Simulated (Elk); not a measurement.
EuO under changes of volume

One of the cells (17.354 Å³/atom); the others are scaled copies at fixed shape and fractional positions:

```
Eu O
1.0
     0.00000    2.58898    2.58898
     2.58898    0.00000    2.58898
     2.58898    2.58898    0.00000
Eu O
1 1
Direct
  0.00000 0.00000 0.00000
  0.50000 0.50000 0.50000
```

* Program: Elk 11.2.3 (patched build)
* Functional: PBE
* Potentials or basis: APW+lo converged
* rgkmax: 10
* k mesh: 9 × 9 × 9
* Occupations: fermi-dirac, width 0.05 eV
* Spin: collinear spin, ferromagnetic start
* Seed fields in the spheres: [7.0, 0.0] a.u.

```tsv
volume (Å³/atom)	energy over the lowest point (meV/atom)	moment (μB per cell)
15.992	?	?
16.333	0.00	6.98
16.673	3.91	6.98
17.354	22.51	6.99
17.694	36.45	6.99
18.034	52.73	7.00
```

What does the run at 15.992 Å³/atom give?

Energy over the lowest point 0.16 meV/atom; moment 6.97 μB per cell.

Worked out: A Birch-Murnaghan fit of order 3 (a polynomial in V^(-2/3)) to the other rows has its minimum at 16.19 Å³/atom, just outside them, with B0 = V·E''(V) = 103 GPa and B' = 5.5. It gives 0.47 meV/atom at 15.992 Å³/atom, against the run's 0.16. A straight line through the other rows of the moment, of slope 0.0113 μB per Å³/atom, extrapolates to 6.97 μB, against the run's 6.97.

Energies are extrapolated to zero smearing.

Caveats: no other magnetic states were tried; a cell with one magnetic atom can't hold antiferromagnetic order, which such compounds often take; without U or exact exchange the f levels are misplaced, which can close gaps and shift moments and volumes.

Timing: 6 timed runs behind this (PBE equation of state; inputs of 2 atoms) needed 2.5 to 2.8 min of wall time each (median 2.7 min), on 4 threads of Arm Neoverse N1. Launch command: `OMP_NUM_THREADS=4 elk`. The hosts were shared with other jobs, which can slow a run.
